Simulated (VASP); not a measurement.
Write the native input for VASP 6.6.1 that does the following.

```yaml
Task: relaxation of cell and atoms
Functional: PBE
Dispersion: D3(BJ)
Potentials_or_basis: VASP PAW PBE potentials, release 64 (Se, Mo_sv)
Cutoff: 600 eV
k_mesh: 12 × 12 × 1
Occupations: gaussian, width 0.03 eV
Spin: no spin polarisation
Further_INCAR_settings: ALGO = Normal; EDIFF = 1e-07; IBRION = 2; EDIFFG = -0.005; NSW = 90; ISIF = 3
```

The structure of MoSe2 lies in POSCAR:

```
MoSe2                                   
1.0
    3.2804912699     -0.0000000000      0.0000000000
   -1.6402456349      2.8409887789      0.0000000000
    0.0000000000      0.0000000000     27.6750000000
  Se              Mo            
     4     2
Direct
     0.3333333300000021    0.6666666699999979    0.3241727102985849
     0.3333333300000021    0.6666666699999979    0.4453146808508255
     0.6666666699999979    0.3333333300000021    0.5546853191491743
     0.6666666699999979    0.3333333300000021    0.6758272897014151
     0.6666666699999979    0.3333333300000021    0.3847385789444789
     0.3333333300000021    0.6666666699999979    0.6152614210555208
```

One way to write it, as run:

INCAR

```
PREC = Accurate
ENCUT = 600
EDIFF = 1E-7
ISMEAR = 0
SIGMA = 0.03
LREAL = False
LASPH = True
NELM = 80
ALGO = Normal
ISIF = 3
LWAVE = False
LCHARG = False
GGA = PE
IVDW = 12
IBRION = 2
NSW = 90
EDIFFG = -0.005
LATTICE_CONSTRAINTS = .TRUE. .TRUE. .FALSE.
KPAR = 4
```

KPOINTS

```
Automatic mesh
0
Gamma
  12 12 1
```

Potentials or basis: VASP PAW PBE potentials, release 64 (Se, Mo_sv).

Command:

```console
$ cat potpaw_PBE.64/Se/POTCAR potpaw_PBE.64/Mo_sv/POTCAR > POTCAR
$ mpirun -np 4 vasp_std > vasp.out
```

It gave:

```yaml
Relaxed_volume: 43.00 Å³/atom
Relaxed_cell: a = 3.281 Å, b = 3.281 Å, c = 27.675 Å, α = 90.00°, β = 90.00°, γ = 120.00°
Space_group_after_relaxing_to_0.05_Å: P-3m1 (No. 164)
Energy_gained_by_relaxing: 0.0 meV/atom
Ionic_steps: 3
Band_gap_on_the_k_mesh: 1.12 eV, indirect (least direct gap 1.51 eV)
Dispersion_energy_per_atom: -0.410 eV
```

Run time: 2.1 min on 4 MPI ranks on Intel(R) Xeon(R) 6975P-C (Granite Rapids) (shared host), peak memory 0.57 GiB a rank.
